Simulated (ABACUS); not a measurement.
Crystal: BeS.

```
S Be
1.0
     0.00000    2.42500    2.42500
     2.42500    0.00000    2.42500
     2.42500    2.42500    0.00000
S Be
1 1
Direct
  0.75000 0.75000 0.75000
  0.00000 0.00000 0.00000
```

```yaml
Program: ABACUS 3.10.1
Task: single point
Functional: PBE
Potentials_or_basis: PseudoDojo NC SR 0.4.1 PBE standard
Cutoff: 1361 eV
Density_cutoff: 5442 eV
Basis: DZP LCAO (the cutoffs set its grid)
k_mesh: 9 × 9 × 9
Occupations: fermi-dirac, width 0.05 eV
Spin: no spin polarisation
```

On this cell: pressure 3.8 GPa; largest force zero by symmetry; band gap on the k mesh 3.68 eV, indirect (least direct gap 5.53 eV).

The same run follows on a disturbed copy (atoms moved at random, drawn with an rms of 0.05 Å):

```
S Be
1.0
     0.00000    2.42500    2.42500
     2.42500    0.00000    2.42500
     2.42500    2.42500    0.00000
S Be
1 1
Direct
  0.75462 0.75952 0.73276
  0.99751 0.99053 0.00167
```

What changes?

The energy moves by +11.3 meV/atom; pressure 4.1 GPa; largest force 0.656 eV/Å; band gap on the k mesh 3.42 eV, indirect (least direct gap 5.22 eV).

Forces in eV/Å, atoms in the order of the input:
```
S    0.061  0.271 -0.594
Be  -0.061 -0.271  0.594
```

Stress tensor (GPa, compression positive):
```
 4.19  2.08 -0.95
 2.08  4.14 -0.23
-0.95 -0.23  3.97
```

Caveats: the atomic orbitals were generated for these runs and aren't a published set; an odd mesh through Γ misses points on the zone boundary, where band edges often lie; the basis of atomic orbitals isn't converged, which shifts pressures, moduli and gaps.

Of two timed runs behind this (PBE single point; inputs of 2 atoms), the shorter took 10 s of wall time and the longer 17 s, on 4 MPI ranks of Intel Xeon at 2.5 GHz (Skylake/Cascade Lake). Launch command: `OMP_NUM_THREADS=1 mpirun -np 4 abacus > log`. The hosts were shared, so the times are rough.
